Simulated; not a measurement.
**Band structure of AgSbTe2**

```
CELL_PARAMETERS angstrom
4.34897 0.00000 0.00000
0.00000 4.34897 0.00000
0.00000 0.00000 6.06079
ATOMIC_POSITIONS crystal
Ag 0.50000 0.50000 0.00000
Sb 0.00000 0.00000 0.50000
Te 0.50000 0.50000 0.50000
Te 0.00000 0.00000 0.00000
```

Atoms are numbered in the order listed.

Conventional cell: a = 4.349 Å, b = 4.349 Å, c = 6.061 Å, α = 90.00°, β = 90.00°, γ = 90.00°. Ag (atom 1) is surrounded by 6 Te at 3.03 to 3.08 Å. Sb (atom 2) has 6 Te at 3.03 to 3.08 Å as nearest neighbours. Around Te (atom 3) lie 2 Ag at 3.03 Å and 4 Sb at 3.08 Å. Around Te (atom 4) lie 2 Sb at 3.03 Å and 4 Ag at 3.08 Å.

Structure from Materials Project entry mp-12359 (possibly hypothetical), not relaxed further.

No spin–orbit coupling, which matters for the heavy atoms here.

The calculation used an electronic-structure code, DFT, r2SCAN, all-electron LAPW, scalar-relativistic.

Numerical set-up: a Γ-centred 8×8×6 k mesh, Fermi–Dirac smearing of 0.05 eV, basis error target 1 meV/atom, no spin polarisation.

Points in fractions of the reciprocal vectors of this cell: Γ (0, 0, 0), X (0, 0.5, 0), M (0.5, 0.5, 0), Z (0, 0, 0.5), R (0, 0.5, 0.5), A (0.5, 0.5, 0.5). The path joins them by straight lines in the order Γ–X–M–Γ–Z–R–A–Z–X; legs that retrace an earlier one aren't tabulated. Energies are in eV from the Fermi level.

(1) Is there a gap?

(2) List the levels between -14 and 6 eV at the symmetry points.

Results:

(1) None at this level of theory (metallic, semimetallic, or a small gap that the functional closes).

(2) 
Γ: -13.45, -11.10, -7.18, -5.54, -4.05, -3.96, -3.90 (×2), -3.89 (×2), -3.72, -1.45, -0.93 (×2), 1.36, 3.16, 3.63 (×2), 4.84
X: -11.99, -11.88, -9.06, -5.02, -4.87, -4.59, -3.87, -3.79, -3.43, -2.87, -2.78, -1.91, -1.10, -0.88, -0.23, 1.05, 4.91, 4.99, 5.42
M: -11.57, -11.44, -8.39, -5.85 (×2), -4.31, -3.99 (×2), -3.81, -3.70, -3.46, -2.52 (×2), -2.41, 0.59, 3.73 (×2), 5.35, 5.52 (×2)
Z: -13.14, -11.64, -7.75, -5.00, -4.28 (×2), -4.05, -3.96, -3.23 (×2), -2.01, -1.40 (×2), -1.15, -0.11, 3.30, 3.56 (×2), 4.59, 5.91
R: -11.91, -11.23, -10.50, -5.13, -4.71, -4.56, -4.00, -3.98, -3.59, -1.66, -1.65, -0.80, -0.41, -0.29, 0.33, 0.36, 0.40, 3.87, 4.43, 5.14
A: -11.36, -11.10, -9.69, -5.77 (×2), -4.75, -3.73 (×2), -3.70, -3.55, -3.16 (×2), -2.31, -0.48, 0.23, 3.64, 5.39 (×2), 5.89 (×2)

Cost: the run behind this (4 atoms in its input) took 2.1 min (wall time) on one thread (processor not recorded). The program was a development build.
